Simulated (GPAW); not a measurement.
# GaN (F-43m) in GPAW: notebook

The runs below take GaN through equation of state, dielectric tensor, with r2SCAN, PBE.

Program: GPAW 26.7.0. These are calculated values, not measurements. Logs are shortened: lines on timing, memory, paths and dates and some standing lists are left out, and cuts for length are marked. The log counts tension as positive stress, the text compression.

**What was measured.**

From a printed reference work, textbook, for a bulk crystal of GaN at 0 K: band gap 3.299 eV (direct).

The results are compared with them further down.

## 1. Starting point

Symmetry: F-43m, No. 216, cubic system. Conventional cell: a = 4.507 Å, b = 4.507 Å, c = 4.507 Å, α = 90.00°, β = 90.00°, γ = 90.00°. Ga (site symmetry -43m) is surrounded by 4 N at 1.95 Å. Around N (site symmetry -43m) lie 4 Ga at 1.95 Å.

The cell is a database's computed one.

## 2. Equation of state, r2SCAN

File run.py:

```python
from ase import Atoms
from ase.eos import EquationOfState
from ase.io import Trajectory
from ase.units import GPa
from gpaw import GPAW, PW

atoms = Atoms(['Ga', 'N'],
              cell=[[0.0, 2.2535006075, 2.2535006075],
                    [2.2535006075, 0.0, 2.2535006075],
                    [2.2535006075, 2.2535006075, 0.0]],
              scaled_positions=[[0.0, 0.0, 0.0],
                                [0.25, 0.25, 0.25]],
              pbc=True)

traj = Trajectory('eos.traj', 'w')
volumes, energies = [], []
for x in [0.94, 0.96, 0.98, 1.0, 1.02, 1.04, 1.06]:
    a = atoms.copy()
    a.set_cell(atoms.cell * x**(1 / 3), scale_atoms=True)
    calc = GPAW(mode=PW(800),
                xc='MGGA_X_R2SCAN+MGGA_C_R2SCAN',
                kpts={'size': (10, 10, 10), 'gamma': True},
                occupations={'name': 'fermi-dirac', 'width': 0.05},
                nbands=11,
                convergence={'density': 1e-05, 'energy': 1e-05},
                maxiter=150,
                txt=f'eos-{x:.2f}.txt')
    a.calc = calc
    energies.append(a.get_potential_energy(force_consistent=True))
    volumes.append(a.get_volume())
    p = -a.get_stress()[:3].mean() / GPa
    calc.write(f'eos-{x:.2f}.gpw')
    traj.write(a)
    print(f'{x:.2f} {volumes[-1]:10.4f} A^3 {energies[-1]:14.6f} eV {p:9.3f} GPa', flush=True)

v0, e0, B = EquationOfState(volumes, energies, eos='birchmurnaghan').fit()
print(f'V0 = {v0:.4f} A^3, E0 = {e0:.6f} eV, B0 = {B / GPa:.2f} GPa')
```

Potentials or basis: GPAW PAW data sets (gpaw-data 1.2.1), pw.

Started as:

```sh
OMP_NUM_THREADS=1 python run.py
```

The program printed:

```text
__  _  _
 | _ |_)|_||  |
 |__||  | ||/\| - 26.7.0

Input parameters:
  mode=PW(ecut=800.0),
  convergence={'density': 1e-05, 'energy': 1e-05},
  kpts=MonkhorstPack(size=(10, 10, 10), gamma=True),
  maxiter=150,
  nbands=11,
  occupations=Occupations(name='fermi-dirac', width=0.05),
  xc=XC(name='MGGA_X_R2SCAN+MGGA_C_R2SCAN')

Diagonalizing LCAO Hamiltonian
Converting LCAO to pw mode

           N
       Ga

Atoms  # Å, Bohr magnetons
|   | symbol |        x |        y |        z |    initial magnetic moments |
|---|--------|----------|----------|----------|-----------------------------|
| 0 |     Ga | 0.000000 | 0.000000 | 0.000000 | ( 0.0000,  0.0000,  0.0000) |
| 1 |      N | 1.103749 | 1.103749 | 1.103749 | ( 0.0000,  0.0000,  0.0000) |

Unit cell  # Å
| periodic |        x |        y |        z |  lengths |    angles |
|----------|----------|----------|----------|----------|-----------|
|      yes | 0.000000 | 2.207498 | 2.207498 | 3.121873 | 60.000000 |
|      yes | 2.207498 | 0.000000 | 2.207498 | 3.121873 | 60.000000 |
|      yes | 2.207498 | 2.207498 | 0.000000 | 3.121873 | 60.000000 |

Number of symmetries: 24
Symmetry operations  # r_c * U_cc + t_c -> r_c
|    | kind |            matrix            |
|----|------|------------------------------|
|  0 |  E   |  1, 0, 0,  0, 1, 0,  0, 0, 1 |
|  1 |  σ   |  1, 0, 0,  0, 0, 1,  0, 1, 0 |
|  2 |  σ   |  1, 0,-1,  0, 1,-1,  0, 0,-1 |
|  3 |  C3  |  1, 0,-1,  0, 0,-1,  0, 1,-1 |
|  4 |  C3  |  1,-1, 0,  0,-1, 1,  0,-1, 0 |
|  5 |  σ   |  1,-1, 0,  0,-1, 0,  0,-1, 1 |
|  6 |  σ   |  0, 1, 0,  1, 0, 0,  0, 0, 1 |
|  7 |  C3  |  0, 1, 0,  0, 0, 1,  1, 0, 0 |
|  8 |  C2  |  0, 1,-1,  1, 0,-1,  0, 0,-1 |
|  9 |  S4  |  0, 1,-1,  0, 0,-1,  1, 0,-1 |
| 10 |  C3  |  0, 0, 1,  1, 0, 0,  0, 1, 0 |
| 11 |  σ   |  0, 0, 1,  0, 1, 0,  1, 0, 0 |
| 12 |  S4  |  0, 0,-1,  1, 0,-1,  0, 1,-1 |
| 13 |  C3  |  0, 0,-1,  0, 1,-1,  1, 0,-1 |
| 14 |  S4  |  0,-1, 1,  1,-1, 0,  0,-1, 0 |
| 15 |  C2  |  0,-1, 1,  0,-1, 0,  1,-1, 0 |
| 16 |  C3  |  0,-1, 0,  1,-1, 0,  0,-1, 1 |
| 17 |  S4  |  0,-1, 0,  0,-1, 1,  1,-1, 0 |
| 18 |  S4  | -1, 1, 0, -1, 0, 1, -1, 0, 0 |
| 19 |  C3  | -1, 1, 0, -1, 0, 0, -1, 0, 1 |
| 20 |  C3  | -1, 0, 1, -1, 1, 0, -1, 0, 0 |
| 21 |  S4  | -1, 0, 1, -1, 0, 0, -1, 1, 0 |
| 22 |  σ   | -1, 0, 0, -1, 1, 0, -1, 0, 1 |
| 23 |  C2  | -1, 0, 0, -1, 0, 1, -1, 1, 0 |

BZ-sampling:
  Number of BZ points: 1000
  Number of IBZ points: 47

  Monkhorst-Pack size: [10, 10, 10]
  Monkhorst-Pack shift: [0.05, 0.05, 0.05]

K-points  # in reciprocal-cell coordinates
|     |                                coordinates |     weight |
|-----|--------------------------------------------|------------|
|   0 | (  0.00000000,   0.00000000,   0.00000000) | 0.00100000 |
|   1 | (  0.10000000,   0.10000000,   0.00000000) | 0.00600000 |
|   2 | (  0.10000000,   0.10000000,   0.10000000) | 0.00800000 |
|   3 | (  0.20000000,   0.10000000,   0.10000000) | 0.01200000 |
|   4 | (  0.20000000,   0.20000000,   0.00000000) | 0.00600000 |
|   5 | (  0.20000000,   0.20000000,   0.10000000) | 0.02400000 |
|   6 | (  0.20000000,   0.20000000,   0.20000000) | 0.00800000 |
|   7 | (  0.30000000,   0.20000000,   0.10000000) | 0.02400000 |
|   8 | (  0.30000000,   0.20000000,   0.20000000) | 0.02400000 |
|   9 | (  0.30000000,   0.30000000,   0.00000000) | 0.00600000 |
| ... |                                            |            |
|  46 | (  0.50000000,   0.50000000,   0.50000000) | 0.00400000 |

Plane wave coefficients: 1117
Cutoff: 800.0 eV

Spin-components: 1 (collinear spins)
Bands:           11
Projectors:      10
Spin-degeneracy: 2
Datatype:        complex128

Parallelization:
  kpt:    1
  domain: 1
  band:   1

Density:
  Valence electrons: 8.0
  Components: 1
  Grid points: [21 21 21]
  Charge: 0.0  # |e|

Potential:
  Grid points: [21 21 21]

species:
  Ga:
    name:    Gallium
    Z:       31.0
    valence: 3
    core:    28
    charge:  0.0  # [|e|]
    compensation charges:
      type: gauss
      rc: 0.37  # [Å]
      lmax: 2
    cutoffs:
      filter: 2.06  # [Å]
      core: 4.17  # [Å]
    projectors
    | kind |    occ | energy [eV] | rcut [Å] |
    |------|--------|-------------|----------|
    |   4s |  2.000 |      -8.945 |    1.164 |
    |   4p |  1.000 |      -2.580 |    1.164 |
    |    s |        |      18.266 |    1.164 |
    |    p |        |      24.631 |    1.164 |
    |    d |        |       0.000 |    1.164 |

    Using partial waves for Ga as LCAO basis

  N:
    name:    Nitrogen
    Z:       7.0
    valence: 5
    core:    2
    charge:  0.0  # [|e|]
    compensation charges:
      type: gauss
      rc: 0.18  # [Å]
      lmax: 2
    cutoffs:
      filter: 1.11  # [Å]
      core: 0.96  # [Å]
    projectors
    | kind |    occ | energy [eV] | rcut [Å] |
    |------|--------|-------------|----------|
    |   2s |  2.000 |     -18.583 |    0.603 |
    |   2p |  3.000 |      -7.089 |    0.529 |
    |    s |        |       8.629 |    0.603 |
    |    p |        |      20.123 |    0.529 |
    |    d |        |       0.000 |    0.577 |

    Using partial waves for N as LCAO basis

Reference energy: -54366.393033  # eV

eigensolver:
  PPCG
  Converge bands: occupied
  niter=2

density mixing:
  MSR1-Mixer
  Pratt-step length: 0.05
  Maximum mixing coefficient: 0.75
  Old densities: 10
  SVD Regularization: 0.005
  Good broyden scale: 1.0
  Trust region scale: 1.0
  Backstep threshold: 4.0
  History deletion threshold: 6.0
  Fourier metric: weight=20.0, sigma=0.015

occupation numbers:
  Fermi-Dirac:
    width: 0.0500  # eV

poisson solver:
  ecut: 6400.0  # eV

xc functional:
  name: MGGA_X_R2SCAN+MGGA_C_R2SCAN with 2 nearest neighbor stencil

convergence criteria:
- Maximum integral of absolute [dens]ity change: 1e-05 electrons / valence electron
- Maximum [total energy] change in last 3 cyles: 1e-05 eV / valence electron
- Maximum integral of absolute [eigenst]ate change: 4e-08 eV^2 / valence electron
maximum number of iterations: 150

SCF iterations
|iter     | |      energy | eigst |  dens |
|---------|-|-------------|-------|-------|
|iter:   1| |  -23.886779 | -0.14 |       |
|iter:   2| |  -21.452422 | -1.42 | -0.58 |
|iter:   3| |  -20.493678 | -0.48 | -0.62 |
|iter:   4| |  -20.508506 | -2.01 | -1.31 |
|iter:   5| |  -20.512080 | -3.04 | -1.56 |
|iter:   6| |  -20.511945 | -5.07 | -2.59 |
|iter:   7| |  -20.511957 | -5.89 | -3.15 |
|iter:   8| |  -20.511957c| -7.86c| -4.18 |
|iter:   9| |  -20.511957c| -7.61c| -4.64 |
|iter:  10| |  -20.511957c| -8.86c| -5.94c|

Converged in 10 steps
Energy contributions relative to reference atoms: (reference = -54366.393033)

Energy contributions:
  Kinetic:          42.671095
  Coulomb:         -36.611104
  Zero:              0.116620
  External:          0.000000
  Xc:              -26.688567
  Entropy:          -0.000000
  Spinorbit:         0.000000
  ----------------------------
  Free energy:     -20.511957
  Extrapolated:    -20.511957

dipole moment: (-12.298753, -12.298753, -12.298753)  # |e|*Ang

Fermi level: 7.945
Eigenvalues  # (at kpt = [0.000, 0.000, 0.000])
| band index |      eig [eV] | occ [0-2] |
|------------|---------------|-----------|
|          0 |       -10.342 |     2.000 |
|          1 |         6.850 |     2.000 |
|          2 |         6.850 |     2.000 |
|          3 |         6.850 |     2.000 |
|          4 |         9.592 |     0.000 |
|          5 |        18.387 |     0.000 |
|          6 |        18.387 |     0.000 |
|          7 |        18.387 |     0.000 |
|          8 |        26.239 |     0.000 |
|          9 |        26.291 |     0.000 |
|         10 |        26.396 |     0.000 |

Gap: 2.742 eV
Transition (v -> c):
  (s=0, k=0, n=3, [0.00, 0.00, 0.00]) -> (s=0, k=0, n=4, [0.00, 0.00, 0.00])
No difference between direct/indirect transitions

Stress tensor  # eV/Ang^3
|         x |         y |         z |
|-----------|-----------|-----------|
| -0.132660 |  0.000000 | -0.000000 |
|  0.000000 | -0.132660 |  0.000000 |
| -0.000000 |  0.000000 | -0.132660 |

# Writing to eos-0.94.gpw (mode='')
```

Wall time 5.5 min (1 thread of Arm Neoverse V1, shared host); peak memory 0.58 GiB.

Results:

```
Equilibrium volume : 11.70 Å³/atom (rough: see the caveat)
Bulk modulus       : 213 GPa (rough)
```

Energy against volume, from the lowest point:
```tsv
volume (Å³/atom)	energy (meV/atom)
10.757	59.75
10.986	32.96
11.215	14.74
11.444	4.03
11.673	0.00
11.902	2.13
12.131	9.60
```

Caveat: the data sets keep Ga 3d, Li 1s and Be 1s frozen, and some such compounds lay over 1.5 % in volume off other programs; the PAW data sets were made with another functional, which shifts forces and pressure a little.

## 3. Dielectric tensor, PBE

File run.py:

```python
import numpy as np
from ase import Atoms
from ase.dft.bandgap import bandgap
from ase.io import write
from gpaw import GPAW, PW
from gpaw.response.df import DielectricFunction

atoms = Atoms(['Ga', 'N'],
              cell=[[0.0, 2.2535006075, 2.2535006075],
                    [2.2535006075, 0.0, 2.2535006075],
                    [2.2535006075, 2.2535006075, 0.0]],
              scaled_positions=[[0.0, 0.0, 0.0],
                                [0.25, 0.25, 0.25]],
              pbc=True)

calc = GPAW(mode=PW(600),
            xc='PBE',
            kpts={'size': (8, 8, 8), 'gamma': True},
            occupations={'name': 'fermi-dirac', 'width': 0.001},
            nbands=11,
            convergence={'density': 1e-06},
            maxiter=150,
            txt='gpaw.txt')
atoms.calc = calc
energy = atoms.get_potential_energy()
calc.write('gs.gpw')
write('result.traj', atoms)
print(f'Energy: {energy:.6f} eV')
print('Fermi level:', round(calc.get_fermi_level(), 4), 'eV')
print(f'Gap: {bandgap(calc)[0]:.4f} eV, direct: {bandgap(calc, direct=True)[0]:.4f} eV')

for size in [(18, 18, 18), (26, 26, 26)]:
    name = 'x'.join(str(n) for n in size)
    dense = calc.fixed_density(kpts={'size': size, 'gamma': True},
                               nbands=30, convergence={'bands': 24, 'eigenstates': 1e-7},
                               update_fermi_level=True, txt=f'dense-{name}.txt')
    dense.write(f'{name}.gpw', mode='all')
    df = DielectricFunction(f'{name}.gpw', frequencies=np.array([0.0]), hilbert=False, eta=0.001,
                            ecut=80, nbands=24, intraband=False, txt=f'df-{name}.txt')
    for xc in ['RPA', 'LR0.1', 'Bootstrap']:
        for direction in ['x', 'y', 'z', [0, 1, 1], [1, 0, 1], [1, 1, 0]]:
            e0, e = df.get_macroscopic_dielectric_constant(xc=xc, direction=direction)
            print(f'{name} {xc} {direction}: {e0:.4f} without, {e:.4f} with local fields')
```

Potentials or basis: GPAW PAW data sets (gpaw-data 1.2.1), pw.

Started as:

```sh
OMP_NUM_THREADS=1 python run.py
```

gpaw.txt:

```text
__  _  _
 | _ |_)|_||  |
 |__||  | ||/\| - 26.7.0

Input parameters:
  mode=PW(ecut=600.0),
  convergence={'density': 1e-06},
  kpts=MonkhorstPack(size=(8, 8, 8), gamma=True),
  maxiter=150,
  nbands=11,
  occupations=Occupations(name='fermi-dirac', width=0.001),
  xc=XC(name='PBE')

Diagonalizing LCAO Hamiltonian
Converting LCAO to pw mode

           N
       Ga

Atoms  # Å, Bohr magnetons
|   | symbol |        x |        y |        z |    initial magnetic moments |
|---|--------|----------|----------|----------|-----------------------------|
| 0 |     Ga | 0.000000 | 0.000000 | 0.000000 | ( 0.0000,  0.0000,  0.0000) |
| 1 |      N | 1.126750 | 1.126750 | 1.126750 | ( 0.0000,  0.0000,  0.0000) |

Unit cell  # Å
| periodic |        x |        y |        z |  lengths |    angles |
|----------|----------|----------|----------|----------|-----------|
|      yes | 0.000000 | 2.253501 | 2.253501 | 3.186931 | 60.000000 |
|      yes | 2.253501 | 0.000000 | 2.253501 | 3.186931 | 60.000000 |
|      yes | 2.253501 | 2.253501 | 0.000000 | 3.186931 | 60.000000 |

Number of symmetries: 24
Symmetry operations  # r_c * U_cc + t_c -> r_c
|    | kind |            matrix            |
|----|------|------------------------------|
|  0 |  E   |  1, 0, 0,  0, 1, 0,  0, 0, 1 |
|  1 |  σ   |  1, 0, 0,  0, 0, 1,  0, 1, 0 |
|  2 |  σ   |  1, 0,-1,  0, 1,-1,  0, 0,-1 |
|  3 |  C3  |  1, 0,-1,  0, 0,-1,  0, 1,-1 |
|  4 |  C3  |  1,-1, 0,  0,-1, 1,  0,-1, 0 |
|  5 |  σ   |  1,-1, 0,  0,-1, 0,  0,-1, 1 |
|  6 |  σ   |  0, 1, 0,  1, 0, 0,  0, 0, 1 |
|  7 |  C3  |  0, 1, 0,  0, 0, 1,  1, 0, 0 |
|  8 |  C2  |  0, 1,-1,  1, 0,-1,  0, 0,-1 |
|  9 |  S4  |  0, 1,-1,  0, 0,-1,  1, 0,-1 |
| 10 |  C3  |  0, 0, 1,  1, 0, 0,  0, 1, 0 |
| 11 |  σ   |  0, 0, 1,  0, 1, 0,  1, 0, 0 |
| 12 |  S4  |  0, 0,-1,  1, 0,-1,  0, 1,-1 |
| 13 |  C3  |  0, 0,-1,  0, 1,-1,  1, 0,-1 |
| 14 |  S4  |  0,-1, 1,  1,-1, 0,  0,-1, 0 |
| 15 |  C2  |  0,-1, 1,  0,-1, 0,  1,-1, 0 |
| 16 |  C3  |  0,-1, 0,  1,-1, 0,  0,-1, 1 |
| 17 |  S4  |  0,-1, 0,  0,-1, 1,  1,-1, 0 |
| 18 |  S4  | -1, 1, 0, -1, 0, 1, -1, 0, 0 |
| 19 |  C3  | -1, 1, 0, -1, 0, 0, -1, 0, 1 |
| 20 |  C3  | -1, 0, 1, -1, 1, 0, -1, 0, 0 |
| 21 |  S4  | -1, 0, 1, -1, 0, 0, -1, 1, 0 |
| 22 |  σ   | -1, 0, 0, -1, 1, 0, -1, 0, 1 |
| 23 |  C2  | -1, 0, 0, -1, 0, 1, -1, 1, 0 |

BZ-sampling:
  Number of BZ points: 512
  Number of IBZ points: 29

  Monkhorst-Pack size: [8, 8, 8]
  Monkhorst-Pack shift: [0.0625, 0.0625, 0.0625]

K-points  # in reciprocal-cell coordinates
|     |                                coordinates |     weight |
|-----|--------------------------------------------|------------|
|   0 | (  0.00000000,   0.00000000,   0.00000000) | 0.00195312 |
|   1 | (  0.12500000,   0.12500000,   0.00000000) | 0.01171875 |
|   2 | (  0.12500000,   0.12500000,   0.12500000) | 0.01562500 |
|   3 | (  0.25000000,   0.12500000,   0.12500000) | 0.02343750 |
|   4 | (  0.25000000,   0.25000000,   0.00000000) | 0.01171875 |
|   5 | (  0.25000000,   0.25000000,   0.12500000) | 0.04687500 |
|   6 | (  0.25000000,   0.25000000,   0.25000000) | 0.01562500 |
|   7 | (  0.37500000,   0.25000000,  -0.37500000) | 0.04687500 |
|   8 | (  0.37500000,   0.25000000,   0.12500000) | 0.04687500 |
|   9 | (  0.37500000,   0.25000000,   0.25000000) | 0.04687500 |
| ... |                                            |            |
|  28 | (  0.50000000,   0.50000000,   0.50000000) | 0.00781250 |

Plane wave coefficients: 778
Cutoff: 600.0 eV

Spin-components: 1 (collinear spins)
Bands:           11
Projectors:      10
Spin-degeneracy: 2
Datatype:        complex128

Parallelization:
  kpt:    1
  domain: 1
  band:   1

Density:
  Valence electrons: 8.0
  Components: 1
  Grid points: [20 20 20]
  Charge: 0.0  # |e|

Potential:
  Grid points: [20 20 20]

species:
  Ga:
    name:    Gallium
    Z:       31.0
    valence: 3
    core:    28
    charge:  0.0  # [|e|]
    compensation charges:
      type: gauss
      rc: 0.37  # [Å]
      lmax: 2
    cutoffs:
      filter: 2.06  # [Å]
      core: 4.17  # [Å]
    projectors
    | kind |    occ | energy [eV] | rcut [Å] |
    |------|--------|-------------|----------|
    |   4s |  2.000 |      -8.945 |    1.164 |
    |   4p |  1.000 |      -2.580 |    1.164 |
    |    s |        |      18.266 |    1.164 |
    |    p |        |      24.631 |    1.164 |
    |    d |        |       0.000 |    1.164 |

    Using partial waves for Ga as LCAO basis

  N:
    name:    Nitrogen
    Z:       7.0
    valence: 5
    core:    2
    charge:  0.0  # [|e|]
    compensation charges:
      type: gauss
      rc: 0.18  # [Å]
      lmax: 2
    cutoffs:
      filter: 1.11  # [Å]
      core: 0.96  # [Å]
    projectors
    | kind |    occ | energy [eV] | rcut [Å] |
    |------|--------|-------------|----------|
    |   2s |  2.000 |     -18.583 |    0.603 |
    |   2p |  3.000 |      -7.089 |    0.529 |
    |    s |        |       8.629 |    0.603 |
    |    p |        |      20.123 |    0.529 |
    |    d |        |       0.000 |    0.577 |

    Using partial waves for N as LCAO basis

Reference energy: -54366.393033  # eV

eigensolver:
  PPCG
  Converge bands: occupied
  niter=2

density mixing:
  MSR1-Mixer
  Pratt-step length: 0.05
  Maximum mixing coefficient: 0.75
  Old densities: 10
  SVD Regularization: 0.005
  Good broyden scale: 1.0
  Trust region scale: 1.0
  Backstep threshold: 4.0
  History deletion threshold: 6.0
  Fourier metric: weight=20.0, sigma=0.015

occupation numbers:
  Fermi-Dirac:
    width: 0.0010  # eV

poisson solver:
  ecut: 4800.0  # eV

xc functional:
  name: PBE with 2 nearest neighbor stencil

convergence criteria:
- Maximum integral of absolute [dens]ity change: 1e-06 electrons / valence electron
- Maximum [total energy] change in last 3 cyles: 0.0005 eV / valence electron
- Maximum integral of absolute [eigenst]ate change: 4e-08 eV^2 / valence electron
maximum number of iterations: 150

SCF iterations
|iter     | |      energy | eigst |  dens |
|---------|-|-------------|-------|-------|
|iter:   1| |  -13.683373 | -0.32 |       |
|iter:   2| |  -13.206661 | -2.06 | -0.57 |
|iter:   3| |  -11.920659 | -0.70 | -0.62 |
|iter:   4| |  -11.919030 | -3.24 | -1.30 |
|iter:   5| |  -11.919787c| -3.52 | -1.57 |
|iter:   6| |  -11.919814c| -5.55 | -2.84 |
|iter:   7| |  -11.919827c| -6.23 | -3.17 |
|iter:   8| |  -11.919827c| -8.37c| -4.37 |
|iter:   9| |  -11.919827c| -8.04c| -4.86 |
|iter:  10| |  -11.919827c| -9.44c| -5.93 |
|iter:  11| |  -11.919827c|-10.31c| -6.62c|

Converged in 11 steps
Energy contributions relative to reference atoms: (reference = -54366.393033)

Energy contributions:
  Kinetic:          32.995382
  Coulomb:         -28.725280
  Zero:              0.056271
  External:          0.000000
  Xc:              -16.246200
  Entropy:          -0.000000
  Spinorbit:         0.000000
  ----------------------------
  Free energy:     -11.919827
  Extrapolated:    -11.919827

dipole moment: (-12.570949, -12.570949, -12.570949)  # |e|*Ang

Fermi level: 6.608
Eigenvalues  # (at kpt = [0.000, 0.000, 0.000])
| band index |      eig [eV] | occ [0-2] |
|------------|---------------|-----------|
|          0 |        -9.481 |     2.000 |
|          1 |         6.408 |     2.000 |
|          2 |         6.408 |     2.000 |
|          3 |         6.408 |     2.000 |
|          4 |         8.212 |     0.000 |
|          5 |        16.801 |     0.000 |
|          6 |        16.801 |     0.000 |
|          7 |        16.801 |     0.000 |
|          8 |        24.093 |     0.000 |
|          9 |        24.823 |     0.000 |
|         10 |        24.826 |     0.000 |

Gap: 1.804 eV
Transition (v -> c):
  (s=0, k=0, n=3, [0.00, 0.00, 0.00]) -> (s=0, k=0, n=4, [0.00, 0.00, 0.00])
No difference between direct/indirect transitions
# Writing to gs.gpw (mode='')
```

Run time: 4.2 min. Hardware: 1 thread of Arm Neoverse V1, shared host; peak memory 0.64 GiB.

What came out:

```yaml
Free_energy: -11.9198 eV
Band_gap_on_the_k_mesh: 1.80 eV, direct
Electronic_dielectric_tensor_diagonal: 5.60
```

Electronic dielectric tensor:
```
5.60 0.00 0.00
0.00 5.60 0.00
0.00 0.00 5.60
```

Caveat: the long-wavelength limit can be off by a per cent or two.

## 4. Against experiment

Step 3. Against the measured gap of GaN, 3.299 eV (direct; 0 K; a printed reference work, textbook), the calculated 1.80 eV is off by -1.50 eV. Spin-orbit coupling on Ga is left out. The value is that of PBE on a finite k mesh, which can miss the band edges, without temperature or zero-point motion. Semilocal functionals fall short of measured gaps as a rule. The cell is a database's relaxed one, not the measured one, which moves gaps too.
